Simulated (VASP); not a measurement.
Crystal: GaP.

```
CELL_PARAMETERS angstrom
3.84172 0.00000 0.00000
-1.92086 3.32703 0.00000
0.00000 0.00000 6.33293
ATOMIC_POSITIONS crystal
Ga 0.33333 0.66667 0.00005
Ga 0.66667 0.33333 0.50005
P 0.33333 0.66667 0.37395
P 0.66667 0.33333 0.87395
```

Measurements of this composition are mostly on another form, of space group No. 216.

| Quantity | Value |
| --- | --- |
| Program | VASP 6.6.1 |
| Task | relaxation of cell and atoms |
| Functional | PBE |
| Potentials or basis | VASP PAW PBE potentials, release 64 (Ga_h, P_h) |
| Cutoff | 980 eV |
| k mesh | 8 × 8 × 4 |
| Occupations | fermi-dirac, width 0.05 eV |
| Spin | no spin polarisation |

At the start: pressure 2.5 GPa; volume 20.24 Å³/atom.

Q: Where does the relaxation end?

A: Over 12 steps the energy falls by 4.7 meV/atom and the volume is 20.85 Å³/atom (+3.0 %); space group P6_3mc (No. 186, to 0.05 Å).

Step by step:
| step | energy change (eV) | largest force (eV/Å) | pressure (GPa) | volume (Å³) |
| --- | --- | --- | --- | --- |
| 1 | 0.0000 | 0.0029 | 2.48 | 80.94 |
| 2 | -0.0145 | 0.0154 | -1.08 | 84.67 |
| 3 | -0.0188 | 0.0095 | 0.04 | 83.43 |
| 4 | -0.0188 | 0.0100 | -0.10 | 83.48 |
| 5 | -0.0188 | 0.0019 | 0.07 | 83.34 |
| 6 | -0.0188 | 0.0072 | -0.06 | 83.42 |
| 7 | -0.0188 | 0.0040 | 0.09 | 83.38 |
| 8 | -0.0188 | 0.0068 | 0.04 | 83.40 |
| 9 | -0.0188 | 0.0074 | -0.03 | 83.41 |
| 10 | -0.0188 | 0.0048 | 0.05 | 83.40 |
| 11 | -0.0188 | 0.0069 | 0.02 | 83.41 |
| 12 | -0.0188 | 0.0006 | 0.01 | 83.41 |

Final structure:
```xyz
4
Lattice="3.8809 0.0000 0.0000 -1.9405 3.3610 0.0000 0.0000 0.0000 6.3948" Properties=species:S:1:pos:R:3 pbc="T T T"
Ga    0.0000    2.2407    6.3947
Ga    1.9405    1.1203    3.1973
P     0.0000    2.2407    2.3918
P     1.9405    1.1203    5.5892
```

Cost: the PBE cell relaxation behind this (4 atoms in its input) took 12 min (wall time) on one MPI rank of Intel Xeon Platinum 8488C (Sapphire Rapids). The command was `mpirun -np 1 vasp_std > vasp.out`. The host was shared, so the time is rough.
